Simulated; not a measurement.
Crystal: Br.

```
CELL_PARAMETERS angstrom
3.36325 -2.32255 0.00000
3.36325 2.32255 0.00000
0.00000 0.00000 8.70230
ATOMIC_POSITIONS crystal
Br 0.36510 0.63490 0.39010
Br 0.13490 0.86510 0.89010
Br 0.63490 0.36510 0.60990
Br 0.86510 0.13490 0.10990
```

* Program: an electronic-structure code
* Task: relaxation of cell and atoms
* Functional: BLYP
* Potentials or basis: built-in PAW
* Cutoff: 420 eV (not typed: the program's choice for these potentials)
* k mesh: 7 × 7 × 3
* Occupations: fermi-dirac, width 0.05 eV
* Spin: no spin polarisation

At the start: volume 33.99 Å³/atom.

Task: How do energy, volume and symmetry change on relaxing?

Result: It ends after 30 steps and the volume is 61.91 Å³/atom (+82.1 %); space group Cmce (No. 64, to 0.05 Å).

Step by step:
```csv
step,energy change (eV),largest force (eV/Å),volume (Å³)
1,0.0000,1.2657,135.95
2,-0.2196,0.1700,149.01
3,-0.2757,0.0208,156.01
4,-0.3076,0.0129,163.81
5,-0.3238,0.0834,164.54
6,-0.3255,0.1061,161.27
7,-0.3302,0.0054,165.81
8,-0.3306,0.0013,165.46
9,-0.3307,0.0018,164.84
10,-0.3523,0.0017,164.84
11,-0.3699,0.0359,170.75
12,-0.3834,0.0239,178.53
13,-0.3924,0.0285,184.41
14,-0.3967,0.0435,191.00
15,-0.3978,0.0021,191.44
16,-0.3977,0.0005,192.22
17,-0.3977,0.0007,192.02
18,-0.4064,0.0009,192.02
19,-0.4125,0.0052,197.38
20,-0.4184,0.0104,203.98
21,-0.4212,0.0049,208.17
22,-0.4246,0.0038,215.42
23,-0.4253,0.0082,221.72
24,-0.4308,0.0080,221.72
25,-0.4338,0.0067,228.42
26,-0.4363,0.0086,234.08
27,-0.4382,0.0071,241.31
28,-0.4392,0.0072,241.31
29,-0.4409,0.0011,247.64
30,-0.4412,0.0011,247.64
```

Final structure:
```yaml
crystal:
  lattice:
    - [6.14964, -2.26297, 0.00000]
    - [6.14964, 2.26297, 0.00000]
    - [0.00000, 0.00000, 8.89725]
  atoms:
    - { symbol: Br, position: [0.36570, 0.63430, 0.38260] }
    - { symbol: Br, position: [0.13430, 0.86570, 0.88260] }
    - { symbol: Br, position: [0.63430, 0.36570, 0.61740] }
    - { symbol: Br, position: [0.86570, 0.13430, 0.11740] }
```

Caveat: the volume moved by over 15 %; the plane-wave basis is chosen anew once the cell has moved, so the energies of steps on either side of that aren't comparable; the volume moved by +82 % from the deposited cell, more than functionals usually miss; the PAW data sets come from PBE, with cores solved anew for the run's functional, which leaves a small shift of forces and pressure.

Timing: the BLYP cell relaxation behind this (4 atoms in its input) took 45 s (wall time) on 2 threads of Intel Xeon 6975P-C (Granite Rapids), with a peak memory of 0.58 GiB. Launch command: `dft run input.yaml --threads 2 --pin off --max-ram 5632MiB --backend cpu --events-out ev --progress --plain --runs-dir out`. The host was shared, so the time is rough. The program was a development build.
